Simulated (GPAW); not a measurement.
Runs of GPAW 26.7.0 on KCl (Sylvite). Symmetry: Fm-3m, No. 225, cubic system. Conventional cell: a = 6.293 Å, b = 6.293 Å, c = 6.293 Å, α = 90.00°, β = 90.00°, γ = 90.00°. K (site symmetry m-3m) is surrounded by 6 Cl at 3.15 Å. Around Cl (site symmetry m-3m) lie 6 K at 3.15 Å. 

```tsv
task	level	potentials or basis	spin	cell	smearing	optimizer	fmax	max steps	target pressure	convergence	gap on the mesh (eV)	pressure (GPa)	moment (μB)
relaxation of cell and atoms	RPBE	the program's PAW data sets (release 1.2.1) made for this functional, pw	collinear, zero start	relaxed to 20 GPa	gaussian 0.1 eV	LBFGS	0.02 eV/Å	40	20 GPa	density=1e-05 forces=0.0001	6.21	20.0	0.00
single point	RPBE	the program's PAW data sets (release 1.2.1) made for this functional, pw	off	as given	gaussian 0.1 eV	-	-	-	-	-	5.54	(c)	-
single point	r2SCAN+D3(BJ)	GPAW PAW data sets (gpaw-data 1.2.1), pw	off	volume scaled by 1.08	improved-tetrahedron-method	-	-	-	-	-	5.57	(a)	-
single point	BLYP+D3(BJ)	PAW data sets generated in the run's folder for this functional, pw	collinear, ferromagnetic start	as given	gaussian 0.1 eV	-	-	-	-	-	5.18	-0.8	0.00
single point	PBEsol	PAW data sets generated in the run's folder for this functional, pw	off	as given	gaussian 0.1 eV	-	-	-	-	-	5.03	(b)	-
```

Alike in all rows: k mesh 7 × 7 × 7; cutoff (eV) 600.

Estimate the missing entries.

(a) -1.7; (b) -0.5; (c) 2.3.

Caveats: an odd mesh through Γ misses points on the zone boundary, where band edges often lie; each step starts from the last one's moments, so a moment once lost doesn't come back (some runs); the real-space grid changes only in steps as the cell moves (some runs); the PAW data sets were made with another functional, which shifts forces and pressure a little (some runs).

Runs at the PBE level aren't shown here.

Wall times with 2 atoms in the input: PBEsol single point, 14 s; RPBE single point, 14 s; BLYP+D3(BJ) single point, 25 s; r2SCAN+D3(BJ) single point, 43 s; RPBE cell relaxation, 86 s. They ran on one thread of Intel Xeon Platinum 8488C (Sapphire Rapids). This isn't a like-for-like benchmark. The hosts were shared with other jobs.
